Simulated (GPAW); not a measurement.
Ti:

```
Ti
1.0
     2.95000    0.00000    0.00000
    -1.47500    2.55477    0.00000
     0.00000    0.00000    4.68000
Ti
2
Cartesian
  1.4750 0.8516 3.5100
  0.0000 1.7032 1.1700
```

| Quantity | Value |
| --- | --- |
| Program | GPAW 26.7.0 |
| Task | relaxation of cell and atoms |
| Functional | PBEsol |
| Potentials or basis | PAW data sets generated in the run's folder for this functional |
| Cutoff | 600 eV |
| Basis | pw |
| k mesh | 9 × 9 × 5 |
| Occupations | fermi-dirac, width 0.05 eV |
| Spin | no spin polarisation |

At the start: pressure -6.3 GPa; volume 17.64 Å³/atom.

**Question.** How do energy, volume and symmetry change on relaxing?

**Answer.** Over 4 steps the energy falls by 15.2 meV/atom and the volume is 16.65 Å³/atom (-5.6 %); space group P6_3/mmc (No. 194, to 0.05 Å).

The path:
```tsv
step	energy change (eV)	largest force (eV/Å)	pressure (GPa)	volume (Å³)
1	0.0000	0.0000	-6.32	35.27
2	-0.0156	0.0000	-4.81	34.75
3	-0.0298	0.0000	0.28	33.23
4	-0.0304	0.0000	-0.01	33.31
```

Final structure:
```
Ti
1.0
     2.89672    0.00000    0.00000
    -1.44836    2.50864    0.00000
     0.00000    0.00000    4.58328
Ti
2
Direct
  0.66667 0.33333 0.75000
  0.33333 0.66667 0.25000
```

Caveat: the real-space grid changes only in steps as the cell moves.

Timing: the PBEsol cell relaxation behind this (2 atoms in its input) needed 1.8 min of wall time on one thread of Arm Neoverse V1. The host was shared with other jobs, which can slow a run.
